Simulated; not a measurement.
Crystal: YS.

```
Y S
1.0
     0.00000    2.74365    2.74365
     2.74365    0.00000    2.74365
     2.74365    2.74365    0.00000
Y S
1 1
Direct
  0.50000 0.50000 0.50000
  0.00000 0.00000 0.00000
```

```yaml
Program: an electronic-structure code
Task: single point
Functional: PBEsol
Potentials_or_basis: all-electron LAPW, scalar-relativistic
Cutoff: 192 eV (chosen from the basis error)
Basis_error_allowed: 0.001 eV/atom
k_mesh: 8 × 8 × 8
Occupations: fermi-dirac, width 0.05 eV
Spin: no spin polarisation
```

On this cell: pressure -1.4 GPa; largest force zero by symmetry; band gap on the k mesh none (metal or under the smearing width).

The same run follows on a disturbed copy (atoms moved at random, drawn with an rms of 0.05 Å):

```xyz
2
Lattice="0.0000 2.7437 2.7437 2.7437 0.0000 2.7437 2.7437 2.7437 0.0000" Properties=species:S:1:pos:R:3 pbc="T T T"
Y     2.7196    2.7114    2.7405
S     0.0395   -0.0153    0.0007
```

Task: What changes?

Result: The energy (extrapolated to zero smearing) moves by +8.1 meV/atom; pressure -1.2 GPa; largest force 0.487 eV/Å; band gap on the k mesh none (metal or under the smearing width).

Forces on the atoms (eV/Å):
```
Y    0.470  0.123  0.028
S   -0.470 -0.123 -0.028
```

Stress tensor (GPa, compression positive):
```
-0.84 -0.03 -0.01
-0.03 -1.39  0.00
-0.01  0.00 -1.43
```

Cost: of two timed runs behind this (PBEsol single point; inputs of 2 atoms), the shorter took 8.5 s of wall time and the longer 1.8 min, on one thread of AMD EPYC 7R43 (Zen 3). Launch command: `dft run input.yaml --threads 1 --pin off --max-ram 3072MiB --backend cpu --events-out ev --progress --plain --runs-dir out`. The hosts were shared, so the times are rough. The program was a development build.
